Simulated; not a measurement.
The system is FeO2.

```xyz
3
Lattice="1.4959 0.8636 4.9211 -1.4959 0.8636 4.9211 0.0000 -1.7273 4.9211" Properties=species:S:1:pos:R:3 pbc="T T T"
Fe    0.0000    0.0000    7.3817
O     0.0000    0.0000    3.4264
O     0.0000    0.0000   11.3371
```

The cell comes from a database or a generator and needn't be the stable form of this composition.

Base run:

| Item | Value |
| --- | --- |
| Program | unnamed code |
| Functional | PBE |
| Potentials or basis | built-in PAW |
| Cutoff | 420 eV (not typed: the program's choice for these potentials) |
| k mesh | 9 × 9 × 9 |
| Occupations | fermi-dirac, width 0.05 eV |
| Spin | collinear spin, ferromagnetic start |
| Starting moments | [4.5, 0.0, 0.0] μB |
| Fixed moment | 4.5 μB |

Its results: pressure -1.7 GPa; site moments Fe +3.30; O +0.40 μB; largest force 0.265 eV/Å.

Problem. The run is repeated on the same cell with these changes: fixed moment from 4.5 μB to 2.2 μB; moments at the start from [4.5, 0.0, 0.0] to [2.2, 0.0, 0.0]. What comes out?

Solution. Pressure -17.9 GPa; site moments Fe +1.93; O +0.04 μB; largest force 1.193 eV/Å.

Caveats: the total moment is fixed, so each spin has its own Fermi level; a cell with one magnetic atom can't hold antiferromagnetic order, which such compounds often take; the thresholds are loose for stress; forces of over 1 eV/Å show positions far from the minimum, so gaps and moduli don't describe the material at rest (some runs).

Timing: of two timed runs behind this (PBE single point; inputs of 3 atoms), the shorter needed 6.7 s of wall time and the longer 9.3 s, on 2 threads of Arm Neoverse V1. Launch command: `dft run input.yaml --threads 2 --pin off --max-ram 5632MiB --backend cpu --events-out ev --progress --plain --runs-dir out`. The hosts were shared with other jobs. The program was a development build.
